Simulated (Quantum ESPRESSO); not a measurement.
The system is MnSe.

```
Mn Se
1.0
     0.00000    2.72400    2.72400
     2.72400    0.00000    2.72400
     2.72400    2.72400    0.00000
Mn Se
1 1
Direct
  0.00000 0.00000 0.00000
  0.50000 0.50000 0.50000
```

Program: Quantum ESPRESSO 7.5. Alike in all runs: level PBEsol+U; potentials or basis GBRV 1.5 PBEsol; cell as given; k mesh 3 × 3 × 3; the mesh is coarse, so values aren't converged.

Task: Order these runs on this cell by their band gap on the k mesh, lowest first.
A. spin collinear, ferromagnetic start; U Mn d U = 7 eV; cutoff (eV) 544; smearing gaussian 0.05 eV; magnetic state asked for free; startingwfc random; other keys ecut_scale = 0.9; startingwfc = random
B. spin collinear, zero start; U Mn d U = 4 eV; cutoff (eV) 612; smearing fermi-dirac 0.1 eV; magnetic state asked for nm_spin; other keys smearing = fermi-dirac; width = 0.1
C. spin collinear, ferromagnetic start; U Mn d U = 2 eV; cutoff (eV) 612; smearing gaussian 0.05 eV; magnetic state asked for free; dos occupations tetrahedra_opt

Result: B (metal), C (0.44 eV), A (1.24 eV).

Caveats: all runs use coarse meshes; an odd mesh through Γ misses points on the zone boundary, where band edges often lie (some runs); a cell with one magnetic atom can't hold antiferromagnetic order, which such compounds often take (some runs).

Cost: 3 timed runs behind this (inputs of 2 atoms) took 11 to 24 s of wall time each, on one thread of AMD EPYC 9R14 (Zen 4). Launch command of the longest: `OMP_NUM_THREADS=1 pw.x -in pw.in > pw.out`. The hosts were shared with other jobs.
